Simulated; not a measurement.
Task: the spin response to a magnetic field of Ti3Hg, space group Pm-3m, with the DFT code, driven from Python. Give the script and its output. Level of theory (first run): PBE, PAW, cutoff 550 eV, 6×6×6 k-points, Gaussian smearing of 0.1 eV, collinear spin.

```
Ti Hg
1.0
     4.16540    0.00000    0.00000
     0.00000    4.16540    0.00000
     0.00000    0.00000    4.16540
Ti Hg
3 1
Direct
  0.00000 0.50000 0.50000
  0.50000 0.00000 0.50000
  0.50000 0.50000 0.00000
  0.00000 0.00000 0.00000
```

`zeeman_ti3hg.py`:
```python
"""Spin moment of Ti3Hg in a magnetic field."""

import dft as az
import numpy as np
from tabulate import tabulate

params = {
    "smearing": "gaussian",
    "width_ev": 0.1,
    "ecut": 550,
}

cell = (
    az.Lattice.of((4.1654, 0.0, 0.0), (0.0, 4.1654, 0.0), (0.0, 0.0, 4.1654))
    .atom("Ti", (0.0, 0.5, 0.5))
    .atom("Ti", (0.5, 0.0, 0.5))
    .atom("Ti", (0.5, 0.5, 0.0))
    .atom("Hg", (0.0, 0.0, 0.0))
)

calc = (
    cell.calculation()
    .pseudopotentials("paw")
    .kpoints(6, center="gamma")  # symmetry reduces this mesh to its irreducible points
    .occupations(params["smearing"], width=params["width_ev"])
    .functional(az.Functional.PBE)
    .basis(params["ecut"])  # plane waves up to this kinetic energy
    .spin("collinear")
)
# the field acts on the spins alone; such large fields lift the response over the noise
rows = []
for tesla in [-200, 0, 200]:
    summary = (calc.magnetic_field(tesla) if tesla else calc).run(threads=1).report
    rows.append((tesla, summary["magnetization_mub"], summary["free_energy_ev"], summary["components"].get("e_zeeman", 0.0)))
print(tabulate(rows, headers=["B (T)", "moment muB", "F eV", "Zeeman term eV"], floatfmt=".4f", tablefmt="simple"))
slope = np.polyfit([row[0] for row in rows], [row[1] for row in rows], 1)[0]
print(f"dM/dB = {1000 * slope:.4f} muB per 1000 T per cell")
```

Running `python zeeman_ti3hg.py` prints:
```text
RunWarning: this spin-polarised run has no starting moment large enough to seed its density, so its SCF can try parallel moments of its own, which can die out, and starts no order whose moments cancel. Behind that start scf.lower_state_search: light tries no other order and makes no probe for moments, and off searches [...]
  B (T)    moment muB         F eV    Zeeman term eV
-------  ------------  -----------  ----------------
   -200       -0.2250  -21312.6571           -0.0026
      0        0.0000  -21312.6558            0.0000
    200        0.2250  -21312.6571           -0.0026
dM/dB = 1.1250 muB per 1000 T per cell
```
(Warnings from the package without file and line, shortened.)

Absolute energies stand on the zero of these potentials, so only differences at equal settings mean something. A total without «per atom» is that of the cell as typed. For a metal this k-point mesh is coarse: on a finer one energies can move by several to tens of meV an atom and pressures by half a GPa or more, differences at one mesh by less. Spin-orbit coupling, which matters for elements this heavy, is left out. The starting cell is as deposited in a crystallographic database; the results hold for this polymorph, which needn't be the stable one. Orbital magnetism is left out. The response of a metal hangs strongly on mesh and smearing, and a straight-line fit holds only where the moment is linear in the field. The whole script took 52 s on 1 thread of Arm Neoverse V1, with other jobs on the host, peak memory 0.51 GiB.

(Lines on the test bed's own set-up are left out of the output.)
